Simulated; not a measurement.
Runs of the program on Cu3Pt. The structure is cubic, space group Pm-3m (No. 221). The conventional cell has a = 3.710 Å, b = 3.710 Å, c = 3.710 Å, α = 90.00°, β = 90.00°, γ = 90.00°. Pt (site symmetry m-3m) is surrounded by 12 Cu at 2.62 Å. Cu (site symmetry 4/mmm) is surrounded by 4 Pt at 2.62 Å and 8 Cu at 2.62 Å.

| task | level | potentials or basis | spin | k mesh | cutoff (eV) | basis error allowed | pressure (GPa) | V0 of scaled cells (Å³/atom) | B0 (GPa) |
| --- | --- | --- | --- | --- | --- | --- | --- | --- | --- |
| band structure | PBEsol | all-electron LAPW, relativistic spinors | SOC, no magnetisation | 5 × 5 × 5 | 271 | 0.002 eV/atom | (a) | - | - |
| band structure | LDA | all-electron LAPW, scalar-relativistic | off | 7 × 7 × 7 | 271 | 0.002 eV/atom | (b) | - | - |
| equation of state | r2SCAN | all-electron LAPW, scalar-relativistic | off | 7 × 7 × 7 | - | 0.002 eV/atom | - | 12.51 | 189 |
| band structure | r2SCAN | all-electron LAPW, scalar-relativistic | off | 7 × 7 × 7 | 271 | 0.002 eV/atom | -3.6 | - | - |
| band structure | PBEsol | all-electron LAPW, scalar-relativistic | off | 5 × 5 × 5 | 271 | 0.002 eV/atom | -6.1 | - | - |
| single point | PBEsol | all-electron LAPW, scalar-relativistic | off | 7 × 7 × 7 | 292 | 0.001 eV/atom | -6.1 | - | - |
| equation of state | PBEsol | all-electron LAPW, scalar-relativistic | off | 7 × 7 × 7 | - | 0.002 eV/atom | - | 12.34 | 198 |
| band structure | PBEsol | all-electron LAPW, scalar-relativistic | off | 7 × 7 × 7 | 271 | 0.002 eV/atom | -6.1 | - | - |
| equation of state | PBEsol | all-electron LAPW, scalar-relativistic | off | 7 × 7 × 7 | - | 0.001 eV/atom | - | 12.34 | 198 |

Alike in all rows: cell as given; smearing fermi-dirac 0.05 eV.

Problem. Estimate the missing entries.

Solution. (a) -6.3; (b) -12.0.

Caveats: the k mesh is thin for a metal, which can move the energy by tens of meV per atom (some runs).

Not every run made on this cell is shown here.

Wall-clock times with 4 atoms in the input: PBEsol single point, 15 s; PBEsol band structure (2 runs), 11 to 19 s each; LDA band structure, 19 s; r2SCAN band structure, 22 s; PBEsol band structure with spin-orbit coupling, 1.8 min; PBEsol equation of state (2 runs), 1.7 to 2.1 min each; r2SCAN equation of state, 2.7 min. They ran on 2 threads of Arm Neoverse V2 or Intel Xeon Platinum 8375C (Ice Lake). Each time covers all that its run computed. The hosts were shared, and the program was a development build.
